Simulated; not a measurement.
**HgF: stress in a strained cell**

HgF is deformed so: zz strain of +2 %. What stress and forces result, by LAPW, PAW and all-electron datasets made for the crystal?

Computed with an electronic-structure code (DFT PBEsol, scalar-relativistic, unless a step's input says otherwise).

**1. Starting point**

It takes space group I4/mmm (No. 139, tetragonal). The conventional cell has a = 3.660 Å, b = 3.660 Å, c = 10.900 Å, α = 90.00°, β = 90.00°, γ = 90.00°. Around Hg (site symmetry 4mm) lie 1 F at 2.31 Å and 1 Hg at 2.42 Å. F (site symmetry 4mm) has 1 Hg at 2.31 Å in its first shell of neighbours.

Coordinates:

```
Hg F
1.0
    -1.83000    1.83000    5.45000
     1.83000   -1.83000    5.45000
     1.83000    1.83000   -5.45000
Hg F
2 2
Direct
  0.11100 0.11100 0.00000
  0.88900 0.88900 0.00000
  0.32300 0.32300 0.00000
  0.67700 0.67700 0.00000
```

Atoms are numbered in the order of the input: Hg1, Hg2, F3, F4.

**2. After the deformation**

Space group I4/mmm before, I4/mmm after.

**3. All-electron LAPW**

input.yaml reads:

```yaml
crystal:
  lattice:
    - [-1.83, 1.83, 5.559]
    - [1.83, -1.83, 5.559]
    - [1.83, 1.83, -5.559]
  atoms:
    - { symbol: Hg, position: [0.111, 0.111, 0.0] }
    - { symbol: Hg, position: [0.889, 0.889, 0.0] }
    - { symbol: F, position: [0.323, 0.323, 0.0] }
    - { symbol: F, position: [0.677, 0.677, 0.0] }
kpoints:
  mp_grid: { grid: [10, 10, 10] }
  band_path:
    path:
      - [0.0, 0.0, 0.0]
      - [0.0, 0.0, 0.5]
      - [0.25, 0.25, 0.25]
      - [0.0, 0.5, 0.0]
      - [0.0, 0.0, 0.0]
      - [0.5, 0.5, -0.5]
      - [0.2770924849, 0.7229075151, -0.2770924849]
      - [-0.2770924849, 0.2770924849, 0.2770924849]
      - [0.0, 0.0, 0.0]
    npoints: 5
scf:
  occupations: { method: fermi_dirac, width: 0.02 }
hamiltonian:
  xc: pbesol
  pseudopotentials: { kind: all_electron, lapw: { basis_error: 0.001 } }
output:
  forces: true
  stress: true
  eigenvalues: true
```

Launch:

```bash
$ dft run input.yaml --threads 1 --pin off --max-ram 4096MiB --backend cpu --events-out ev --progress --plain --runs-dir out
```

Log:

```text
LAPW: plane waves up to 9.676 Å⁻¹, error target 1.0e-3 eV per atom; small_component_spin mean_spin; F in spheres of 1.123 Å, 7 of its electrons in bands, Dirac shells []; Hg in spheres of 1.234 Å, 44 of its electrons in bands, Dirac shells []
Engine: dft
Pseudopotentials: kind: all_electron
Pseudopotential: Hg, LAPW, valence charge 44, Koelling and Harmon's equation, gaussian nucleus
Pseudopotential: F, LAPW, valence charge 7, Koelling and Harmon's equation, gaussian nucleus
Functional definition: PBEsol
  exchange = pbesol_x
  correlation = pbesol_c
Crystal: 4 atoms, lattice volume = 74.466 Å³
Basis set: ecut = 356.74338127760996 eV, 1173 PW (Γ), FFT grids on a1+a3, a2+a3, a3, exchange–correlation at level 2
Bands: 62, of which v1, the nominal top of the filled ones, is band 51 counted from 1 (50 counted from 0)
Symmetry: 16 space group operations
Space group: I4/mmm (ITA 139), of the structure as read, at distance tolerance 4.2e-5 Å
k-points: 102 of 1000
Non-local potential: Hg, projectors of the file, none
Non-local potential: F, projectors of the file, none
Initial density: superposition of atomic densities (chi_scale 0.1, normalization cell, long waves kept (reshape's long-wave potential 0.87 eV rms))
Initial wavefunctions: plane waves of lowest kinetic energy (no species holds an atomic orbital)
Functional: x = pbesol(κ = 0.804, μ = 0.12345679012345678), c = pbesol(β = 0.046)
iter 1 solved again at ethr=3.26e-3 eV; its pass at ethr=1.00e-1 eV (dr2=3.32e0 eV) is discarded
SCF iter   1: F=—  HF=-1072791.859423 eV  |F-HF|=—  |Δ(HF+E_count)|=         —  Δρ=5.23e-2  dr2=3.32e0  ethr=3.26e-3  ⟨swp⟩=2.0  Hψ=38379  notcnv=0
preconditioner: auto → Resta (q_TF=auto, 2.875 Å⁻¹)  ε∞=3.5  [insulator: Δε(μ)=0.597 eV  Ē_g=16.881 eV  σ=0.020 eV  W_gap=1.00  n_scr=32 (ndim 8)  ℏωp=26.5 eV  f_vac=0.262  D(μ)=0.00/eV (n_scr^D=0)  ε∞_Penn≈3.5]
iter 2 solved again at ethr=1.29e-4 eV; its pass at ethr=3.26e-3 eV (dr2=1.32e-1 eV) is discarded
SCF iter   2: F=—  HF=-1072789.941602 eV  |F-HF|=—  |Δ(HF+E_count)|=    1.92e0  Δρ=1.22e-2  dr2=1.32e-1  ethr=1.29e-4  ⟨swp⟩=2.0  Hψ=33377  notcnv=0
SCF iter   3: F=—  HF=-1072789.597466 eV  |F-HF|=—  |Δ(HF+E_count)|=   3.44e-1  Δρ=1.80e-2  dr2=4.35e-1  ethr=1.29e-4  ⟨swp⟩=3.0  Hψ=20555  notcnv=0
SCF iter   4: F=—  HF=-1072789.486529 eV  |F-HF|=—  |Δ(HF+E_count)|=         —  Δρ=3.31e-3  dr2=1.01e-2  ethr=1.29e-4  ⟨swp⟩=3.0  Hψ=19043  notcnv=0
the basis was enlarged: its passes take 416.0 KiB over the memory plan, 1 of 1 planned eigensolver slots
SCF iter   5: F=—  HF=-1072789.480674 eV  |F-HF|=—  |Δ(HF+E_count)|=   5.86e-3  Δρ=1.14e-3  dr2=4.36e-4  ethr=9.87e-6  ⟨swp⟩=2.0  Hψ=19074  notcnv=0
SCF iter   6: F=—  HF=-1072789.478797 eV  |F-HF|=—  |Δ(HF+E_count)|=   1.88e-3  Δρ=4.91e-4  dr2=4.27e-4  ethr=4.27e-7  ⟨swp⟩=3.0  Hψ=20252  notcnv=0
SCF iter   7: F=—  HF=-1072789.478565 eV  |F-HF|=—  |Δ(HF+E_count)|=   2.32e-4  Δρ=2.49e-4  dr2=1.02e-4  ethr=4.19e-7  ⟨swp⟩=2.0  Hψ=17954  notcnv=0
SCF iter   8: F=—  HF=-1072789.478546 eV  |F-HF|=—  |Δ(HF+E_count)|=   1.87e-5  Δρ=9.12e-5  dr2=7.71e-6  ethr=1.00e-7  ⟨swp⟩=2.7  Hψ=18048  notcnv=0
SCF iter   9: F=—  HF=-1072789.478553 eV  |F-HF|=—  |Δ(HF+E_count)|=   7.05e-6  Δρ=3.73e-5  dr2=1.68e-6  ethr=7.56e-9  ⟨swp⟩=3.0  Hψ=18543  notcnv=0
SCF iter  10: F=-1072789.478553 eV  HF=-1072789.478553 eV  |F-HF|=1.89e-8  |Δ(HF+E_count)|=   1.89e-8  Δρ=6.17e-6  dr2=3.99e-8  ethr=1.64e-9  ⟨swp⟩=3.0  Hψ=18411  notcnv=0
SCF 1 converged in 10 iterations: F = -1072789.478553 eV  dr2 = 3.99e-8
NSCF: frozen V_eff on 41 k-points
SCF converged after 10 iterations
Free energy (F): -1072789.478553 eV
Harris-Foulkes:  -1072789.478553 eV  (|F-HF|=1.89e-8)
Internal energy: -1072789.478553 eV  (E = F + TS)
E sigma→0 (E₀):  -1072789.478553 eV
Fermi energy:    10.032060 eV
--- Per-component energies (eV) ---
  E_band       = -9810.744009
  E_kinetic    = 1226418.420233
  E_xc         = -20524.834880
  E_electrostatic = -2278683.063907  (all electrons and nuclei)
  E_smearing   = -0.000000  (= −TS)
  E_closure    = 0.000000  (closes the sum)
  E_atoms      = -1072779.951569  (free atoms, spherical and without spin; not in F)
  Σ components = -1072789.478553   (vs F -1072789.478553, Δ=0.00e0)
  Basis errors (estimates in eV, not in F): energy 2.9e-4 per atom: plane waves 2.5e-4 (1.4e-4 summed), levels above the bands 0.0e0, relativity 5.6e-8, radial functions 4.0e-5, core shells 9.7e-7; eigenvalues (radial functions only) 1.4e-6; not estimated: angular momenta, meshes, grids; target (lapw.basis_error) 1.0e-3; muffin-tin radii F 1.123 Å, Hg 1.234 Å
--- Forces (eV/Å), atoms counted from 1 ---
  atom   1  Hg    -0.00000000     0.00000000     1.87931092
  atom   2  Hg     0.00000000     0.00000000    -1.87931092
  atom   3  F      0.00000000     0.00000000    -0.78973204
  atom   4  F     -0.00000000     0.00000000     0.78973204
  max |Σ_I F_I| component: 3.33e-16 eV/Å
--- Stress (GPa, compression-positive) ---
       -2.421153      -0.000000      -0.000000
       -0.000000      -2.421153       0.000000
       -0.000000       0.000000      -3.536951
  P = ⅓ Tr σ = -2.7931 GPa (-27.931 kbar)
--- Band table (eV; the first three rows and the last of 102) ---
  k-point 0: bands = ["-333.1946", "-333.1946", "-333.1868", "-333.1868", "-333.1477", "-333.1477", "-333.1477", "-333.1477", "-333.1386", "-333.1386", "-103.1395", "-103.1258", "-81.1100", "-81.1100", "-81.1100", "-81.1100", "-81.0839", "-81.0838", "-81.0784", "-81.0783", "-81.0686", "-81.0686", "-81.0679", "-81.0679", "-81.0659", "-81.0641", "-51.7802", "-51.5377", "-51.5118", "-51.5118", "-51.4896", "-51.4896", "-11.4054", "-11.1108", "2.9190", "4.4158", "4.4158", "4.6511", "4.9060", "5.2293", "5.2293", "5.2333", "5.4839", "5.7735", "5.8027", "6.2264", "7.2276", "7.4861", "7.4861", "7.5345", "7.5345", "12.6071", "15.2018", "19.3099", "19.3099", "21.8978", "22.4318", "22.6786", "22.7942", "22.7942", "24.9086", "28.4796"]
  k-point 1: bands = ["-333.1946", "-333.1946", "-333.1868", "-333.1868", "-333.1477", "-333.1477", "-333.1477", "-333.1477", "-333.1386", "-333.1386", "-103.1395", "-103.1257", "-81.1100", "-81.1100", "-81.1100", "-81.1100", "-81.0839", "-81.0838", "-81.0784", "-81.0783", "-81.0686", "-81.0686", "-81.0679", "-81.0679", "-81.0658", "-81.0641", "-51.7802", "-51.5377", "-51.5121", "-51.5121", "-51.4898", "-51.4898", "-11.3842", "-11.1168", "2.9373", "4.3579", "4.3889", "4.7063", "4.8805", "5.0937", "5.0983", "5.2561", "5.5345", "5.8040", "5.8415", "6.2261", "6.8886", "7.4825", "7.5353", "7.6650", "8.1723", "12.7600", "15.3941", "18.3431", "18.3721", "20.7334", "21.7685", "23.6742", "23.7072", "24.1435", "25.4839", "27.5255"]
  k-point 2: bands = ["-333.1946", "-333.1946", "-333.1868", "-333.1868", "-333.1477", "-333.1477", "-333.1477", "-333.1477", "-333.1386", "-333.1386", "-103.1394", "-103.1257", "-81.1100", "-81.1100", "-81.1100", "-81.1100", "-81.0839", "-81.0838", "-81.0784", "-81.0783", "-81.0686", "-81.0686", "-81.0679", "-81.0679", "-81.0658", "-81.0641", "-51.7800", "-51.5377", "-51.5128", "-51.5127", "-51.4905", "-51.4904", "-11.3304", "-11.1346", "2.9821", "4.2009", "4.3326", "4.8214", "4.8308", "4.8544", "4.9849", "5.3304", "5.5824", "5.7948", "5.9639", "6.1975", "6.9436", "7.4562", "7.5139", "8.0411", "8.8253", "13.1468", "15.8037", "16.8973", "17.1785", "19.5049", "20.0102", "23.5981", "25.3374", "25.9385", "26.2232", "26.3859"]
  k-point 101: bands = ["-333.1946", "-333.1946", "-333.1868", "-333.1868", "-333.1477", "-333.1477", "-333.1477", "-333.1477", "-333.1386", "-333.1386", "-103.1395", "-103.1258", "-81.1100", "-81.1100", "-81.1100", "-81.1100", "-81.0839", "-81.0838", "-81.0784", "-81.0783", "-81.0686", "-81.0686", "-81.0679", "-81.0679", "-81.0658", "-81.0641", "-51.7795", "-51.5384", "-51.5120", "-51.5120", "-51.4894", "-51.4894", "-11.3946", "-11.1180", "3.1212", "4.1538", "4.1538", "4.5857", "4.6609", "4.9765", "5.2543", "5.2674", "5.4480", "5.8087", "5.8087", "7.0898", "7.0898", "7.4349", "7.5717", "7.5717", "8.6162", "10.5109", "17.1370", "19.4356", "19.4356", "21.5533", "21.5720", "23.1539", "23.1539", "23.3598", "23.6598", "26.0334"]
```

It took 4.3 min on 1 thread of Arm Neoverse V1, shared host; peak memory 1.2 GiB.

Result: pressure -2.79 GPa; gap 1.04 eV, indirect from P–N to M; largest force 1.879 eV/Å.

**4. Frozen-core PAW**

input.yaml reads:

```yaml
crystal:
  lattice:
    - [-1.83, 1.83, 5.559]
    - [1.83, -1.83, 5.559]
    - [1.83, 1.83, -5.559]
  atoms:
    - { symbol: Hg, position: [0.111, 0.111, 0.0] }
    - { symbol: Hg, position: [0.889, 0.889, 0.0] }
    - { symbol: F, position: [0.323, 0.323, 0.0] }
    - { symbol: F, position: [0.677, 0.677, 0.0] }
kpoints:
  mp_grid: { grid: [10, 10, 10] }
scf:
  occupations: { method: fermi_dirac, width: 0.02 }
hamiltonian:
  xc: pbesol
  pseudopotentials: { kind: paw }
output:
  forces: true
  stress: true
  eigenvalues: true
  efg: { contact_densities: true }
```

Launch:

```bash
$ dft run input.yaml --threads 1 --pin off --max-ram 4096MiB --backend cpu --events-out ev --progress --plain --runs-dir out
```

Log:

```text
basis.fft_grid_basis auto: the FFT boxes are laid along the combinations [[1, 0, 1], [0, 1, 1], [0, 0, 1]] of the cell's own vectors, 3.660, 3.660 and 6.132 Å long. The dense box has 25×25×45 points. Along the cell's own vectors, as sized, it would have 45×45×45, 3.24 times as many. Of the 16 symmetry operations that the crystal satisfies within crystal.symmetry.tolerance (time reversal apart; of a slab, those that keep its plane) the dense box along the cell's own vectors carries 16, and the one as laid loses 12 of those. basis.fft_grid_basis: typed keeps the cell's own vectors: state it where this run's energies or levels are differenced outside the engine with another run's, or held beside a run that keeps those vectors.
Hg: output.efg is read without spin–orbit coupling, which moves field gradients at and beside such atoms by some per cent and up to a factor of two; PAW files take it under magnetization.noncollinear and magnetization.spin_orbit
[... 1 set-up line as earlier in the session ...]
Pseudopotentials: kind: paw
Pseudopotential: Hg, paw, valence charge 20, recommended cutoff 420 eV (normal)
Pseudopotential: F, paw, valence charge 7, recommended cutoff 420 eV (normal)
[... 3 set-up lines as earlier in the session ...]
Crystal: 4 atoms, lattice volume = 74.466 Å³
Basis set: ecut = 420 eV, 1455 PW (Γ), FFT grids on a1+a3, a2+a3, a3, exchange–correlation on 50×50×90 points (8 copies of the dense FFT grid, shifted against one another)
Bands: 33, of which v1, the nominal top of the filled ones, is band 27 counted from 1 (26 counted from 0)
[... 2 set-up lines as earlier in the session ...]
k-points: 102 of 1000
Non-local potential: Hg, projectors of the file, l = 0: 3, l = 1: 2, l = 2: 2, l = 3: 1
Non-local potential: F, projectors of the file, l = 0: 2, l = 1: 2, l = 2: 1
PAW form: soft (Blöchl's): semilocal exchange-correlation on the pseudo side does not see the compensation charge
PAW frozen core: Hg, regenerated for the run's functional, and the local potential with it (the file was generated under x = pbe(κ = 0.804, μ = 0.2195149727645171), c = pbe(β = 0.06672455060314922))
PAW frozen core: F, regenerated for the run's functional, and the local potential with it (the file was generated under x = pbe(κ = 0.804, μ = 0.2195149727645171), c = pbe(β = 0.06672455060314922))
PAW one-centre angular grid: Hg, 590 points (default); XC on 64 Gauss nodes
PAW one-centre angular grid: F, 110 points (default); XC on 64 Gauss nodes
Initial density: superposition of atomic densities (neutral atoms: chi_scale 0, normalization atom), corrected by the library's trained network
Initial wavefunctions: pseudopotential atomic-orbital guess
[... 1 set-up line as earlier in the session ...]
SCF iter   1: F=—  HF=-28935.813331 eV  |F-HF|=—  |Δ(HF+E_count)|=         —  Δρ=1.57e-2  dr2=1.31e-1  ethr=1.77e-3  ⟨swp⟩=5.9  Hψ=13060  notcnv=0
preconditioner: auto → Resta (q_TF=auto, 2.586 Å⁻¹)  ε∞=5.2  [insulator: Δε(μ)=1.044 eV  Ē_g=12.945 eV  σ=0.020 eV  W_gap=1.00  n_scr=24 (ndim 8)  ℏωp=26.5 eV  f_vac=0.102  D(μ)=0.00/eV (n_scr^D=0)  ε∞_Penn≈5.2]
SCF iter   2: F=—  HF=-28935.784659 eV  |F-HF|=—  |Δ(HF+E_count)|=   2.87e-2  Δρ=4.53e-3  dr2=8.14e-3  ethr=2.43e-4  ⟨swp⟩=2.0  Hψ=6583  notcnv=0  defer=139
SCF iter   3: F=—  HF=-28935.782955 eV  |F-HF|=—  |Δ(HF+E_count)|=   1.70e-3  Δρ=1.33e-3  dr2=1.24e-3  ethr=1.51e-5  ⟨swp⟩=2.0  Hψ=5617  notcnv=0  defer=44
automatic band count: iteration 3 solves 32 bands in place of 33: the levels show a gap, and the empty bands left out lie too high to hold charge; the band table lists the bands solved (type scf.n_extra_bands for more)
SCF iter   4: F=—  HF=-28935.782783 eV  |F-HF|=—  |Δ(HF+E_count)|=   1.72e-4  Δρ=3.38e-4  dr2=9.95e-5  ethr=2.29e-6  ⟨swp⟩=2.4  Hψ=4961  notcnv=0  defer=44
SCF iter   5: F=—  HF=-28935.782759 eV  |F-HF|=—  |Δ(HF+E_count)|=   2.49e-5  Δρ=7.44e-5  dr2=4.71e-6  ethr=1.84e-7  ⟨swp⟩=2.5  Hψ=4866  notcnv=0  defer=44
SCF iter   6: F=—  HF=-28935.782764 eV  |F-HF|=—  |Δ(HF+E_count)|=   5.25e-6  Δρ=1.80e-5  dr2=2.86e-7  ethr=8.73e-9  ⟨swp⟩=2.0  Hψ=4869  notcnv=0  defer=44
SCF iter   7: F=-28935.782764 eV  HF=-28935.782764 eV  |F-HF|=2.69e-8  |Δ(HF+E_count)|=   4.93e-7  Δρ=4.02e-6  dr2=2.07e-8  ethr=1.85e-10  ⟨swp⟩=6.4  Hψ=12904  notcnv=0
SCF 1 converged in 7 iterations: F = -28935.782764 eV  dr2 = 2.07e-8
SCF converged after 7 iterations
Free energy (F): -28935.782764 eV
Harris-Foulkes:  -28935.782764 eV  (|F-HF|=2.69e-8)
Internal energy: -28935.782764 eV  (E = F + TS)
E sigma→0 (E₀):  -28935.782764 eV
Fermi energy:    8.037589 eV
--- Per-component energies (eV) ---
  E_band       = -984.819504
  E_kinetic    = 1614.350314
  E_local      = -6869.451476  (includes V_loc(G=0)·N_el)
  E_nonlocal   = 303.595191
  E_hartree    = 2853.595584
  E_xc         = -591.404915
  E_vxc        = -721.157908  (∫ρ·V_xc dr)
  E_paw        = -19988.908699  (= ΣΔE_a)
  E_vpaw       = -1019.354746  (= ΣTr[D̂ρ^β])
  E_aug_tail   = 0.005905  (compensation charges beyond the density's cutoff)
  E_ewald      = -6258.306855
  E_core_change = 0.742188  (= ΣΔE_core)
  E_smearing   = -0.000000  (= −TS)
  E_closure    = 0.000000  (closes the sum)
  Σ components = -28935.782764   (vs F -28935.782764, Δ=0.00e0)
--- Forces (eV/Å), atoms counted from 1 ---
  atom   1  Hg    -0.00000000     0.00000000     1.87275608
  atom   2  Hg     0.00000000     0.00000000    -1.87275608
  atom   3  F     -0.00000000    -0.00000000    -0.79027073
  atom   4  F      0.00000000    -0.00000000     0.79027073
  max |Σ_I F_I| component: 3.33e-16 eV/Å
--- Stress (GPa, compression-positive) ---
       -2.410161      -0.000000      -0.000000
       -0.000000      -2.410161       0.000000
       -0.000000       0.000000      -3.544510
  P = ⅓ Tr σ = -2.7883 GPa (-27.883 kbar)
--- PAW observables at the nuclei: V_zz in 10²¹ V/m², potentials from the cell's mean, atoms counted from 1 ---
  atom   1  Hg V_zz =   -24.633970   η = 0.0000   by run symmetry: allowed
            electrostatic potential = -16789.664512 V   contact ρ = 14111562.632217 e/Å³
  atom   2  Hg V_zz =   -24.633970   η = 0.0000   by run symmetry: allowed
            electrostatic potential = -16789.664512 V   contact ρ = 14111562.632217 e/Å³
  atom   3  F  V_zz =    +4.741768   η = 0.0000   by run symmetry: allowed
            electrostatic potential = -741.486090 V   contact ρ = 3112.149447 e/Å³
  atom   4  F  V_zz =    +4.741768   η = 0.0000   by run symmetry: allowed
            electrostatic potential = -741.486090 V   contact ρ = 3112.149447 e/Å³
--- Band table (eV; the first three rows and the last of 102) ---
  k-point 0: bands = ["-105.1325", "-105.1187", "-53.7791", "-53.5365", "-53.5003", "-53.5003", "-53.4781", "-53.4781", "-13.4022", "-13.1075", "0.9215", "2.4204", "2.4204", "2.6608", "2.9157", "3.2338", "3.2338", "3.2436", "3.4942", "3.7799", "3.8070", "4.2291", "5.2327", "5.4900", "5.4900", "5.5391", "5.5391", "10.6111", "13.2077", "17.3165", "17.3165", "19.9047"]
  k-point 1: bands = ["-105.1325", "-105.1187", "-53.7790", "-53.5365", "-53.5006", "-53.5005", "-53.4783", "-53.4783", "-13.3810", "-13.1134", "0.9398", "2.3624", "2.3936", "2.7159", "2.8891", "3.1034", "3.1046", "3.2617", "3.5426", "3.8083", "3.8482", "4.2290", "4.8930", "5.4866", "5.5395", "5.6692", "6.1773", "10.7640", "13.4002", "16.3498", "16.3787", "18.7398"]
  k-point 2: bands = ["-105.1324", "-105.1187", "-53.7788", "-53.5365", "-53.5013", "-53.5012", "-53.4789", "-53.4789", "-13.3272", "-13.1312", "0.9846", "2.2056", "2.3372", "2.8282", "2.8394", "2.8639", "2.9928", "3.3378", "3.5878", "3.7995", "3.9709", "4.2011", "4.9477", "5.4603", "5.5181", "6.0455", "6.8308", "11.1506", "13.8113", "14.9040", "15.1835", "17.5109"]
  k-point 101: bands = ["-105.1325", "-105.1187", "-53.7784", "-53.5372", "-53.5005", "-53.5005", "-53.4779", "-53.4779", "-13.3913", "-13.1147", "1.1235", "2.1583", "2.1583", "2.5954", "2.6643", "2.9863", "3.2593", "3.2777", "3.4584", "3.8134", "3.8134", "5.0936", "5.0936", "5.4407", "5.5758", "5.5758", "6.6215", "8.5160", "15.1398", "17.4417", "17.4417", "19.5609"]
```

Wall time 14 s (1 thread of Arm Neoverse V1, shared host); peak memory 0.49 GiB.

In short: pressure -2.79 GPa; gap on the k mesh 1.04 eV; largest force 1.873 eV/Å; Vzz Hg1 -24.63 (η = 0.00), F3 4.74 (η = 0.00) (10²¹ V/m²).

(Part 1 of 2 ends here.)
